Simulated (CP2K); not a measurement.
## SrNbO3 under changes of volume

One of the cells (13.481 Å³/atom); the others are scaled copies at fixed shape and fractional positions:

```
Nb Sr O
1.0
     4.06969    0.00000    0.00000
     0.00000    4.06969    0.00000
     0.00000    0.00000    4.06969
Nb Sr O
1 1 3
Cartesian
  0.0000 0.0000 0.0000
  2.0348 2.0348 2.0348
  2.0348 0.0000 0.0000
  0.0000 0.0000 2.0348
  0.0000 2.0348 0.0000
```

The cell comes from a database or a generator and needn't be the stable form of this composition.

| Property | Result |
| --- | --- |
| Program | CP2K 2026.2 |
| Functional | PBEsol |
| Potentials or basis | POTENTIAL_UZH Nb GTH-PBE-q13, Sr GTH-PBE-q10, O GTH-PBE-q6; TZVP-MOLOPT-PBE-GTH basis |
| Density cutoff | 8163 eV |
| k mesh | 7 × 7 × 7 |
| Occupations | fermi-dirac, width 0.05 eV |
| Spin | no spin polarisation |

```csv
volume (Å³/atom),energy over the lowest point (meV/atom),pressure (GPa)
12.672,?,?
12.942,1.97,3.2
13.211,0.00,-0.7
13.481,4.30,-4.3
13.750,14.56,-7.4
14.020,29.50,-10.3
14.290,48.94,-12.8
```

Question: What does the run at 12.672 Å³/atom give?

Answer: Energy over the lowest point 10.96 meV/atom; pressure 7.6 GPa.

Worked out: A Birch-Murnaghan fit of order 3 (a polynomial in V^(-2/3)) to the other rows has its minimum at 13.16 Å³/atom with B0 = V·E''(V) = 193 GPa and B' = 5.5. It gives 11.43 meV/atom at 12.672 Å³/atom, against the run's 10.96, and -dE/dV = 8.0 GPa, against 7.6.

Energies are extrapolated to zero smearing.

Caveats: the potentials were made for another functional, which shifts forces and pressure; the basis of atomic orbitals isn't converged, which shifts pressures, moduli and gaps; an odd number of electrons without spin polarisation forces a metal; a magnetic or distorted state may lie lower.

Run times: 7 timed runs behind this (PBEsol single point; inputs of 5 atoms) took 25 to 42 s of wall time each (median 30 s), on 4 MPI ranks of Arm Neoverse V2. Launch command: `OMP_NUM_THREADS=1 mpirun -n 4 cp2k.psmp -i srnbo3_eos.inp -o srnbo3_eos.out`. The hosts were shared with other jobs, which can slow a run.
